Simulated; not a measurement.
The calculation used DFT PBE, scalar-relativistic, plane waves, PAW. Settings: cutoff 420 eV, Γ-centred meshes spaced at most about 0.3 Å⁻¹, and about 0.25 Å⁻¹ or finer for metals (2π included), Gaussian smearing. No spin polarisation in the final relaxations.

These are static total energies at zero pressure.

Two forms of Te3As2 were relaxed alike.

A.

```
CELL_PARAMETERS angstrom
7.50163 -2.03490 0.00000
7.50163 2.03490 0.00000
-1.02538 0.00000 10.09382
ATOMIC_POSITIONS crystal
Te 0.04223 0.04223 0.28635
Te 0.95777 0.95777 0.71365
Te 0.78200 0.78200 0.33546
Te 0.21800 0.21800 0.66454
Te 0.36966 0.36966 0.03120
Te 0.63034 0.63034 0.96880
As 0.20576 0.20576 0.14060
As 0.79424 0.79424 0.85940
As 0.62535 0.62535 0.43757
As 0.37465 0.37465 0.56243
```

B.

```
CELL_PARAMETERS angstrom
3.85134 0.00000 0.00000
0.00000 3.85134 0.00000
0.00000 0.00000 9.24111
ATOMIC_POSITIONS crystal
Te 0.00000 0.00000 0.00000
Te 0.50000 0.50000 0.80814
Te 0.50000 0.50000 0.19186
As 0.00000 0.00000 0.50000
As 0.50000 0.50000 0.50000
```

**Question.** Which form is favoured at zero pressure, and by what margin per atom?

**Answer.** A is lower, by 0.39 eV/atom. A has space group C2/m (No. 12), 30.8 Å³/atom and a gap of 0.47 eV on its mesh; B has space group P4/mmm (No. 123), 27.4 Å³/atom and no gap. Counting all near atoms (for each partner element, those within 1.25 times its shortest distance or 1.15 times the sum of covalent radii, where it is the nearest in units of that sum or under 1.3; a plus sign parts groups by distance over the sum of covalent radii; a slash parts the counts of unlike sites), A has Te 3/5, As 3+2/6 and B has Te 10/8+4, As 4/6. Origin: A is a cell as deposited in COD, relaxed; B was invented.

Weakly bound directions are ill-defined at this level, which has no dispersion term (C2/m), and this can change margins and order among such cells. Spin–orbit coupling, which can matter for Te, is left out. Kohn–Sham gaps at this level usually fall short of measured ones. The missing spin–orbit coupling can work the other way here. Cells relaxed within their symmetry can be saddle points.

Time and hardware: of two of the runs behind this (PBE cell relaxation; inputs of 5 to 10 atoms), the shorter took 9.2 min of wall time and the longer 16 min, on one thread of Intel Xeon at 2.5 GHz (Skylake/Cascade Lake). Launch command: `dft run input.yaml --threads 1 --pin off --max-ram 2560MiB --backend cpu --events-out ev --progress --plain --runs-dir out`. The hosts were shared with other jobs. The program was a development build.
